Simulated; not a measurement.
A crystal relaxed with r2SCAN+rVV10 in a PAW code has space group C2/m (No. 12) and a = 6.577 Å, b = 11.379 Å, c = 6.293 Å, β = 110.0°.

```tsv
atom	site	x	y	z
Xx	4g	0.5000	0.6664	0.0000
Cl	8j	0.7546	0.8268	0.2492
Cl	4i	0.2327	0.0000	0.2533
```

The r2SCAN gap is indirect, 2.56 eV (k = (0.260, 0.271, 0.354) to Γ), below the direct gap of 2.60 eV at Γ. With HSE06 the valence top lies at Y and the conduction bottom at Γ, 3.30 eV higher; the smallest vertical gap, at Γ, is 3.39 eV. With PBE0 the valence top lies at Y and the conduction bottom at Γ, 4.02 eV higher; the smallest vertical gap, at Γ, is 4.11 eV. Meshes: r2SCAN 6×6×4, HSE06 4×4×4, PBE0 4×4×4. r2SCAN's ε∞ is 3.9, 4.0 and 3.3 along x, y and z.

Task: Which element is Xx?
A. Ga
B. Tl
C. B
D. Al

Result: B. Xx is Tl: an 8-atom cell of TlCl3 (C2/m) from a materials database. Around Tl lie 6 Cl at 2.61 Å; around Cl lie 2 Tl at 2.61 Å.

No spin polarisation and no zero-point or thermal motion.

Spin-orbit coupling is left out; in compounds of Pb, Bi, Tl or Hg it can lower a gap by up to about 1 eV, split its edges or invert the bands.

Where an edge lies off the special points, it is a point of the mesh or the k point where a search put PBE's edge or least direct gap, reused for the other functionals, whose own edges may lie a little apart.

Coordinates of k points refer to the reciprocal vectors of the primitive cell of the runs.

The meshes of the hybrids are coarse, so their gaps aren't converged to the digits shown.

Time and hardware: 7 timed runs behind this (inputs of 8 atoms) needed 7.5 s to 3.3 min of wall time each (median 64 s), on 4 threads of Arm Neoverse V2. Among them: PBE band structure, 7.5 s; r2SCAN single point, 14 s; r2SCAN+rVV10 relaxation, 64 s; HSE06 single point, 2.8 min; PBE0 single point, 2.8 min. This isn't a like-for-like benchmark. The hosts were shared, and the program was a development build.
